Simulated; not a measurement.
The system is Ag.

```
CELL_PARAMETERS angstrom
-1.65565 1.65565 1.65565
1.65565 -1.65565 1.65565
1.65565 1.65565 -1.65565
ATOMIC_POSITIONS crystal
Ag 0.00000 0.00000 0.00000
```

This isn't the form of Ag at room conditions, which is fcc.

Base run:

* Program: an electronic-structure code
* Functional: r2SCAN
* Potentials or basis: all-electron LAPW, scalar-relativistic
* Cutoff: 244 eV (chosen from the basis error)
* Basis error allowed: 0.001 eV/atom
* k mesh: 11 × 11 × 11
* Occupations: fermi-dirac, width 0.05 eV
* Spin: no spin polarisation

Its results: pressure -3.7 GPa.

Problem. The run is repeated on the same cell with these changes: functional from r2SCAN to LDA. What comes out?

Solution. Pressure -11.5 GPa.

Wall time of the runs: LDA band structure, 4.1 s; r2SCAN band structure, 5.3 s. They ran on one thread of Arm Neoverse V2. This isn't a like-for-like benchmark. The hosts were shared, so the times are rough. The program was a development build.
